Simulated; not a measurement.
## Lu2Pt2O7 — Lu-175 nuclear quadrupole resonance

Cell: a computed structure from the Materials Project (it need not be an observed phase), atoms as given.

```cif
data_Lu2Pt2O7
_symmetry_space_group_name_H-M 'Fd-3m:1'
_symmetry_Int_Tables_number 227
_cell_length_a 10.0443
_cell_length_b 10.0443
_cell_length_c 10.0443
_cell_angle_alpha 90.000
_cell_angle_beta 90.000
_cell_angle_gamma 90.000
loop_
_atom_site_label
_atom_site_type_symbol
_atom_site_symmetry_multiplicity
_atom_site_Wyckoff_symbol
_atom_site_fract_x
_atom_site_fract_y
_atom_site_fract_z
Lu Lu 16 c 0.3750 0.3750 0.1250
Pt Pt 16 d 0.1250 0.1250 0.6250
O9 O 48 f 0.4696 0.2500 0.7500
O13 O 8 a 0.7500 0.7500 0.2500
```

One atom of each set is listed; the run and its k-mesh use a cell of 22 atoms with edges of 7.10, 7.10, 7.10 Å.

The numbers come from a DFT calculation (PBE, plane waves and PAW, scalar-relativistic, 420 eV cutoff, Γ-centred 4×4×4 k-points, Fermi–Dirac smearing 0.02 eV).

Lu-175: I = 7/2, Q = 3490 mb (year-2017 value). Static lattice, zero field.

**Question.** The simulated lines lie at 114.1, 228.2, 342.3 MHz. What are |C_Q|, η and |V_zz| at Lu?

**Answer.** For I = 7/2 and η = 0 the lines are |C_Q|/14 times 1, 2 and 3; η shifts the lowest up most. Here |C_Q| = 1597 MHz, η = 0.00 and |V_zz| = 18.93 × 10²¹ V/m². The calculation gives V_zz negative; the lines don't show the sign. The site has 8 O at 2.17–2.36 Å.

An axis of threefold or higher order runs through Lu, so V_zz lies along it and η is zero.

At this cell the PBE pressure is 8 GPa, so with PBE the cell would grow if it were relaxed. The entry's cell may itself be off. Without spin–orbit coupling the gradients at and beside Lu can be off by some per cent, at some sites by more.

The run took 48 s of wall time (48 s of CPU time) and 0.78 GiB at its peak, on 1 thread of Arm Neoverse V1 (aarch64; 8 cores open to the job, memory cap 2.5 GiB, no GPU), a shared host with a load of 0.3 a core.
